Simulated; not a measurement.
A run of the program:

The input input.yaml:

```yaml
crystal:
  lattice:
    - [4.04, 0.0, 0.0]
    - [-2.02, 3.4987426313, 0.0]
    - [0.0, 0.0, 6.75]
  atoms:
    - { symbol: I, position: [0.6666666667, 0.3333333333, 0.75] }
    - { symbol: I, position: [0.3333333333, 0.6666666667, 0.25] }
    - { symbol: Fe, position: [0.0, 0.0, 0.0], spin: 3.0 }
hamiltonian:
  xc: lda
  pseudopotentials: { kind: paw }
magnetization:
  spin_polarized: true
kpoints:
  mp_grid: { grid: [8, 8, 4] }
  band_path:
    path:
      - [[0.0, 0.0, 0.0], [0.5, 0.0, 0.0], [0.3333333333, 0.3333333333, 0.0], [0.0, 0.0, 0.0], [0.0, 0.0, 0.5], [0.5, 0.0, 0.5], [0.3333333333, 0.3333333333, 0.5], [0.0, 0.0, 0.5]]
      - [[0.5, 0.0, 0.5], [0.5, 0.0, 0.0]]
      - [[0.3333333333, 0.3333333333, 0.0], [0.3333333333, 0.3333333333, 0.5]]
    npoints: 14
scf:
  occupations: { method: fermi_dirac, width: 0.05 }
  n_extra_bands: 7
output:
  forces: true
  stress: true
  eigenvalues: true
  fatbands: true
  write_density: true
  write_potential: true
  elf: true
  volumetric_format: npy
```

Potentials or basis: built-in PAW.

Launch:

```bash
$ dft run input.yaml --threads 2 --pin off --max-ram 5632MiB --backend cpu --events-out ev --progress --plain --runs-dir out
```

Hardware: 2 threads of Intel(R) Xeon(R) 6975P-C (Granite Rapids), with other jobs on the host.

Problem. Estimate the wall time of this run.

Solution. Wall time 12 s on 2 threads of Intel(R) Xeon(R) 6975P-C (Granite Rapids), on a shared host, peak memory 0.64 GiB. Counts: scf iterations 14, plane waves 1883, k points 35, bands 32.
